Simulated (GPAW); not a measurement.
# HfTe2 (P-3m1) in GPAW: relaxation of cell and atoms with BLYP+D3(BJ)

Aim: the relaxation of cell and atoms of HfTe2 with BLYP+D3(BJ).

All numbers are computed with GPAW 26.7.0; they aren't measurements. Logs are shortened: lines on timing, memory, paths and dates and some standing lists are left out, and cuts for length are marked. The log counts tension as positive stress, the text compression.

## Step 1: The structure

It takes space group P-3m1 (No. 164, trigonal). Conventional cell: a = 3.992 Å, b = 3.992 Å, c = 7.032 Å, α = 90.00°, β = 90.00°, γ = 120.00°. Hf (site symmetry -3m) is surrounded by 6 Te at 2.89 Å. Te (site symmetry 3m) is surrounded by 3 Hf at 2.89 Å.

The cell is a database's computed one.

## Step 2: Relaxation of cell and atoms, BLYP+D3(BJ)

run.py reads:

```python
from ase import Atoms
from ase.calculators.mixing import SumCalculator
from ase.filters import FrechetCellFilter
from ase.io import write
from ase.optimize import BFGS
from dftd3.ase import DFTD3
from gpaw import GPAW, PW, setup_paths

setup_paths.insert(0, '.')

atoms = Atoms(['Hf', 'Te', 'Te'],
              cell=[[3.9924001523, 0.0, 0.0],
                    [-1.9962000762, 3.457519954, 0.0],
                    [0.0, 0.0, 7.03236271]],
              scaled_positions=[[0.0, 0.0, 0.0],
                                [0.6666666667, 0.3333333333, 0.75269935],
                                [0.3333333333, 0.6666666667, 0.24730065]],
              pbc=True)

calc = GPAW(mode=PW(600),
            xc='BLYP',
            kpts={'size': (8, 8, 4), 'gamma': True},
            occupations={'name': 'fermi-dirac', 'width': 0.05},
            nbands=24,
            convergence={'density': 1e-05, 'forces': 0.0001},
            eigensolver='davidson',
            maxiter=150,
            txt='gpaw.txt')
atoms.calc = SumCalculator([calc, DFTD3(method='blyp', damping='d3bj')])
opt = BFGS(FrechetCellFilter(atoms), trajectory='relax.traj', logfile='-')
done = opt.run(fmax=0.02, steps=40)
calc.write('gs.gpw')
write('result.traj', atoms)
print('Converged:', done)
print('Cell:', atoms.cell.cellpar().round(4))
print('Volume:', round(atoms.get_volume(), 4))
print(atoms.get_scaled_positions().round(5))
```

Potentials or basis: PAW data sets generated in the run's folder for this functional, pw.

Command:

```bash
gpaw-setup -f BLYP Hf Te
OMP_NUM_THREADS=1 python run.py
```

gpaw.txt:

```text
__  _  _
 | _ |_)|_||  |
 |__||  | ||/\| - 26.7.0

Input parameters:
  mode=PW(ecut=600.0),
  convergence={'density': 1e-05, 'forces': 0.0001},
  eigensolver=Davidson(niter=2),
  kpts=MonkhorstPack(size=(8, 8, 4), gamma=True),
  maxiter=150,
  nbands=24,
  occupations=Occupations(name='fermi-dirac', width=0.05),
  xc=XC(name='BLYP')

Diagonalizing LCAO Hamiltonian
Converting LCAO to pw mode

             Te

         Te

       Hf

Atoms  # Å, Bohr magnetons
|   | symbol |         x |        y |        z |    initial magnetic moments |
|---|--------|-----------|----------|----------|-----------------------------|
| 0 |     Hf |  0.000000 | 0.000000 | 0.000000 | ( 0.0000,  0.0000,  0.0000) |
| 1 |     Te |  1.996200 | 1.152507 | 5.293255 | ( 0.0000,  0.0000,  0.0000) |
| 2 |     Te | -0.000000 | 2.305013 | 1.739108 | ( 0.0000,  0.0000,  0.0000) |

Unit cell  # Å
| periodic |         x |        y |        z |  lengths |     angles |
|----------|-----------|----------|----------|----------|------------|
|      yes |  3.992400 | 0.000000 | 0.000000 | 3.992400 |  90.000000 |
|      yes | -1.996200 | 3.457520 | 0.000000 | 3.992400 |  90.000000 |
|      yes |  0.000000 | 0.000000 | 7.032363 | 7.032363 | 120.000000 |

Number of symmetries: 12
Symmetry operations  # r_c * U_cc + t_c -> r_c
|    | kind |            matrix            |
|----|------|------------------------------|
|  0 |  σ   |  1, 1, 0,  0,-1, 0,  0, 0, 1 |
|  1 |  S6  |  1, 1, 0, -1, 0, 0,  0, 0,-1 |
|  2 |  E   |  1, 0, 0,  0, 1, 0,  0, 0, 1 |
|  3 |  C2  |  1, 0, 0, -1,-1, 0,  0, 0,-1 |
|  4 |  C2  |  0, 1, 0,  1, 0, 0,  0, 0,-1 |
|  5 |  C3  |  0, 1, 0, -1,-1, 0,  0, 0, 1 |
|  6 |  S6  |  0,-1, 0,  1, 1, 0,  0, 0,-1 |
|  7 |  σ   |  0,-1, 0, -1, 0, 0,  0, 0, 1 |
|  8 |  σ   | -1, 0, 0,  1, 1, 0,  0, 0, 1 |
|  9 |  i   | -1, 0, 0,  0,-1, 0,  0, 0,-1 |
| 10 |  C3  | -1,-1, 0,  1, 0, 0,  0, 0, 1 |
| 11 |  C2  | -1,-1, 0,  0, 1, 0,  0, 0,-1 |
[... 123 lines left out ...]
xc functional:
  name: BLYP with 2 nearest neighbor stencil

convergence criteria:
- Maximum integral of absolute [dens]ity change: 1e-05 electrons / valence electron
- Maximum change in the atomic [forces] across last 2 cycles: 0.0001 eV/Ang OR
Maximum error relative to the maximum force is below inf
- Maximum [total energy] change in last 3 cyles: 0.0005 eV / valence electron
- Maximum integral of absolute [eigenst]ate change: 4e-08 eV^2 / valence electron
maximum number of iterations: 150

SCF iterations
|iter     | |      energy | eigst |  dens |force |
|---------|-|-------------|-------|-------|------|
|iter:   1| |  -14.322914 | -0.25 |       |      |
|iter:   2| |  -14.239883 | -1.75 | -1.09 |      |
|iter:   3| |  -14.059387 | -1.75 | -1.13 |      |
|iter:   4| |  -14.060841 | -2.55 | -1.55 |      |
|iter:   5| |  -14.065422c| -3.52 | -1.89 |      |
|iter:   6| |  -14.062667c| -3.72 | -2.05 |      |
|iter:   7| |  -14.062690c| -4.87 | -3.07 |      |
|iter:   8| |  -14.062691c| -5.78 | -3.57 |      |
|iter:   9| |  -14.062692c| -6.58 | -4.34 |      |
|iter:  10| |  -14.062692c| -7.24 | -4.86 |      |
|iter:  11| |  -14.062692c| -7.91c| -5.68c|      |
|iter:  12| |  -14.062692c| -8.50c| -6.16c|-5.40c|

Converged in 12 steps
Energy contributions relative to reference atoms: (reference = -779528.081263)

Energy contributions:
  Kinetic:          36.516351
  Coulomb:         -36.449274
  Zero:             -0.059166
  External:          0.000000
  Xc:              -14.067488
  Entropy:          -0.006230
  Spinorbit:         0.000000
  ----------------------------
  Free energy:     -14.065807
  Extrapolated:    -14.062692
[... 38 lines left out ...]
Forces  # eV/Ang
|        x |        y |        z |
|----------|----------|----------|
| -0.00000 |  0.00000 |  0.00000 |  # Hf   0
|  0.00000 | -0.00000 | -0.33560 |  # Te   1
| -0.00000 |  0.00000 |  0.33560 |  # Te   2

Interpolating wave functions to new cell

             Te

         Te

       Hf

Atoms  # Å, Bohr magnetons
|   | symbol |         x |         y |        z |    initial magnetic moments |
|---|--------|-----------|-----------|----------|-----------------------------|
| 0 |     Hf | -0.000000 | -0.000000 | 0.000000 | ( 0.0000,  0.0000,  0.0000) |
| 1 |     Te |  1.993856 |  1.151153 | 5.280480 | ( 0.0000,  0.0000,  0.0000) |
| 2 |     Te | -0.000000 |  2.302307 | 1.741525 | ( 0.0000,  0.0000,  0.0000) |

Unit cell  # Å
| periodic |         x |        y |         z |  lengths |     angles |
|----------|-----------|----------|-----------|----------|------------|
|      yes |  3.987712 | 0.000000 | -0.000000 | 3.987712 |  90.000000 |
|      yes | -1.993856 | 3.453460 |  0.000000 | 3.987712 |  90.000000 |
|      yes | -0.000000 | 0.000000 |  7.022005 | 7.022005 | 120.000000 |

Number of symmetries: 12
Symmetry operations  # r_c * U_cc + t_c -> r_c
|    | kind |            matrix            |
|----|------|------------------------------|
|  0 |  σ   |  1, 1, 0,  0,-1, 0,  0, 0, 1 |
|  1 |  S6  |  1, 1, 0, -1, 0, 0,  0, 0,-1 |
|  2 |  E   |  1, 0, 0,  0, 1, 0,  0, 0, 1 |
|  3 |  C2  |  1, 0, 0, -1,-1, 0,  0, 0,-1 |
|  4 |  C2  |  0, 1, 0,  1, 0, 0,  0, 0,-1 |
|  5 |  C3  |  0, 1, 0, -1,-1, 0,  0, 0, 1 |
|  6 |  S6  |  0,-1, 0,  1, 1, 0,  0, 0,-1 |
|  7 |  σ   |  0,-1, 0, -1, 0, 0,  0, 0, 1 |
|  8 |  σ   | -1, 0, 0,  1, 1, 0,  0, 0, 1 |
|  9 |  i   | -1, 0, 0,  0,-1, 0,  0, 0,-1 |
| 10 |  C3  | -1,-1, 0,  1, 0, 0,  0, 0, 1 |
| 11 |  C2  | -1,-1, 0,  0, 1, 0,  0, 0,-1 |
[... 379 lines left out ...]
SCF iterations
|iter     | |      energy | eigst |  dens |force |
|---------|-|-------------|-------|-------|------|
|iter:   1| |  -47.768052 |       |       |      |
|iter:   2| |  -35.684281 | -1.35 | -0.35 |      |
|iter:   3| |  -18.004831 | +0.19 | -0.43 |      |
|iter:   4| |  -14.401386 | -1.27 | -0.64 |      |
|iter:   5| |  -13.754000 | -2.28 | -1.15 |      |
|iter:   6| |  -13.717113 | -2.07 | -1.68 |      |
|iter:   7| |  -13.698418 | -3.36 | -1.98 |      |
|iter:   8| |  -13.698081 | -3.93 | -2.55 |      |
|iter:   9| |  -13.698068c| -5.32 | -3.19 |      |
|iter:  10| |  -13.698066c| -6.25 | -3.70 |      |
|iter:  11| |  -13.698066c| -7.29 | -4.39 |      |
|iter:  12| |  -13.698067c| -8.17c| -5.15c|      |
|iter:  13| |  -13.698067c| -8.88c| -5.69c|-3.79 |
|iter:  14| |  -13.698067c| -9.63c| -6.27c|-5.12c|

Converged in 14 steps
Energy contributions relative to reference atoms: (reference = -779528.081263)

Energy contributions:
  Kinetic:          45.197066
  Coulomb:         -43.153473
  Zero:             -0.095306
  External:          0.000000
  Xc:              -15.641149
  Entropy:          -0.010410
  Spinorbit:         0.000000
  ----------------------------
  Free energy:     -13.703272
  Extrapolated:    -13.698067

dipole moment: (-6.956495, -12.049003, -24.152714)  # |e|*Ang
[... 460 lines left out ...]
SCF iterations
|iter     | |      energy | eigst |  dens |force |
|---------|-|-------------|-------|-------|------|
|iter:   1| |  -13.826568 |       |       |      |
|iter:   2| |  -13.823468 | -4.60 | -2.16 |      |
|iter:   3| |  -13.819908c| -4.60 | -2.31 |      |
|iter:   4| |  -13.819778c| -5.33 | -2.78 |      |
|iter:   5| |  -13.819727c| -5.43 | -3.03 |      |
|iter:   6| |  -13.819721c| -6.64 | -3.58 |      |
|iter:   7| |  -13.819721c| -7.73c| -4.23 |      |
|iter:   8| |  -13.819721c| -8.61c| -4.65 |      |
|iter:   9| |  -13.819721c| -9.59c| -5.37c|      |
|iter:  10| |  -13.819721c|-10.51c| -6.02c|-3.91 |
|iter:  11| |  -13.819721c|-11.32c| -6.74c|-5.07c|

Converged in 11 steps
Energy contributions relative to reference atoms: (reference = -779528.081263)

Energy contributions:
  Kinetic:          42.600976
  Coulomb:         -41.153591
  Zero:             -0.084160
  External:          0.000000
  Xc:              -15.178441
  Entropy:          -0.009009
  Spinorbit:         0.000000
  ----------------------------
  Free energy:     -13.824225
  Extrapolated:    -13.819721

dipole moment: (-7.038428, -12.190914, -24.380818)  # |e|*Ang

Fermi level: 7.381
Eigenvalues  # (at kpt = [0.000, 0.000, 0.000])
| band index |      eig [eV] | occ [0-2] |
|------------|---------------|-----------|
|          0 |       -55.332 |     2.000 |
|          1 |       -24.148 |     2.000 |
|          2 |       -24.148 |     2.000 |
|          3 |       -24.142 |     2.000 |
|          4 |        -4.996 |     2.000 |
|          5 |        -3.519 |     2.000 |
[... 694 lines left out ...]
SCF iterations
|iter     | |      energy | eigst |  dens |force |
|---------|-|-------------|-------|-------|------|
|iter:   1| |  -13.827008 |       |       |      |
|iter:   2| |  -13.824358 | -5.09 | -2.16 |      |
|iter:   3| |  -13.821207c| -4.38 | -2.30 |      |
|iter:   4| |  -13.821076c| -5.38 | -2.95 |      |
|iter:   5| |  -13.821029c| -5.52 | -3.22 |      |
|iter:   6| |  -13.821025c| -6.61 | -3.70 |      |
|iter:   7| |  -13.821025c| -7.54c| -4.24 |      |
|iter:   8| |  -13.821025c| -8.36c| -4.74 |      |
|iter:   9| |  -13.821025c| -9.45c| -5.55c|      |
|iter:  10| |  -13.821025c|-10.27c| -5.92c|-5.32c|

Converged in 10 steps
Energy contributions relative to reference atoms: (reference = -779528.081263)

Energy contributions:
  Kinetic:          41.219743
  Coulomb:         -39.944102
  Zero:             -0.081568
  External:          0.000000
  Xc:              -15.010891
  Entropy:          -0.008413
  Spinorbit:         0.000000
  ----------------------------
  Free energy:     -13.825232
  Extrapolated:    -13.821025

dipole moment: (-7.144418, -12.374495, -23.530001)  # |e|*Ang

Fermi level: 7.553
Eigenvalues  # (at kpt = [0.000, 0.000, 0.000])
| band index |      eig [eV] | occ [0-2] |
|------------|---------------|-----------|
|          0 |       -55.294 |     2.000 |
|          1 |       -24.108 |     2.000 |
|          2 |       -24.108 |     2.000 |
|          3 |       -24.095 |     2.000 |
|          4 |        -4.918 |     2.000 |
|          5 |        -3.260 |     2.000 |
[... 203 lines left out ...]
SCF iterations
|iter     | |      energy | eigst |  dens |force |
|---------|-|-------------|-------|-------|------|
|iter:   1| |  -13.812137 |       |       |      |
|iter:   2| |  -13.812011 | -4.43 | -2.53 |      |
|iter:   3| |  -13.812038c| -4.27 | -2.55 |      |
|iter:   4| |  -13.811450c| -4.77 | -2.61 |      |
|iter:   5| |  -13.811235c| -5.62 | -2.77 |      |
|iter:   6| |  -13.811230c| -6.38 | -3.68 |      |
|iter:   7| |  -13.811230c| -7.13 | -4.23 |      |
|iter:   8| |  -13.811230c| -8.15c| -4.79 |      |
|iter:   9| |  -13.811230c| -9.18c| -5.32c|      |
|iter:  10| |  -13.811230c|-10.04c| -5.86c|-3.99 |
|iter:  11| |  -13.811230c|-10.94c| -6.85c|-4.80c|

Converged in 11 steps
Energy contributions relative to reference atoms: (reference = -779528.081263)

Energy contributions:
  Kinetic:          42.032666
  Coulomb:         -40.635516
  Zero:             -0.081777
  External:          0.000000
  Xc:              -15.122450
  Entropy:          -0.008306
  Spinorbit:         0.000000
  ----------------------------
  Free energy:     -13.815383
  Extrapolated:    -13.811230

dipole moment: (-7.144455, -12.374560, -23.456535)  # |e|*Ang

Fermi level: 7.591
Eigenvalues  # (at kpt = [0.000, 0.000, 0.000])
| band index |      eig [eV] | occ [0-2] |
|------------|---------------|-----------|
|          0 |       -55.249 |     2.000 |
|          1 |       -24.066 |     2.000 |
|          2 |       -24.066 |     2.000 |
|          3 |       -24.054 |     2.000 |
|          4 |        -4.901 |     2.000 |
|          5 |        -3.223 |     2.000 |
[... 17 lines left out ...]
Stress tensor  # eV/Ang^3
|         x |         y |         z |
|-----------|-----------|-----------|
| -0.038539 |  0.000000 | -0.000000 |
|  0.000000 | -0.038539 |  0.000000 |
| -0.000000 |  0.000000 | -0.040075 |

Forces  # eV/Ang
|        x |        y |        z |
|----------|----------|----------|
|  0.00000 |  0.00000 |  0.00000 |  # Hf   0
| -0.00000 |  0.00000 |  0.01238 |  # Te   1
|  0.00000 | -0.00000 | -0.01238 |  # Te   2

# Writing to gs.gpw (mode='')
```

Wall time 6.5 min (1 thread of Arm Neoverse V1, shared host); peak memory 0.31 GiB.

What came out:

```
Free energy                            : -17.0799 eV
Relaxed volume                         : 28.74 Å³/atom
Relaxed cell                           : a = 3.929 Å, b = 3.929 Å, c = 6.450 Å, α = 90.00°, β = 90.00°, γ = 120.00°
Space group after relaxing (to 0.05 Å) : P-3m1 (No. 164)
Energy gained by relaxing              : 46.1 meV/atom
Ionic steps                            : 9
Pressure after relaxing                : 0.0 GPa
Band gap on the k mesh                 : none (metal or under the smearing width)
Dispersion energy per atom             : -1.088 eV
```

Step by step:
```tsv
step	energy change (eV)	largest force (eV/Å)	pressure (GPa)	volume (Å³)
1	0.0000	0.3490	-1.33	97.07
2	-0.0065	0.3422	-1.28	96.70
3	-0.0952	0.0216	1.11	84.31
4	-0.1054	0.0613	0.34	86.99
5	-0.1090	0.0492	0.26	87.03
6	-0.1360	0.1660	-0.53	86.26
7	-0.1372	0.0920	-0.45	86.62
8	-0.1379	0.0486	-0.26	86.49
9	-0.1384	0.0015	0.00	86.23
```

Final structure:
```xyz
3
Lattice="3.9291 0.0000 0.0000 -1.9646 3.4027 0.0000 0.0000 0.0000 6.4500" Properties=species:S:1:pos:R:3 pbc="T T T"
Hf    0.0000    0.0000    0.0000
Te    1.9646    1.1342    4.6855
Te    0.0000    2.2685    1.7645
```

Caveat: the real-space grid changes only in steps as the cell moves. Spin-orbit coupling is left out, which matters for the levels of Hf, Te.
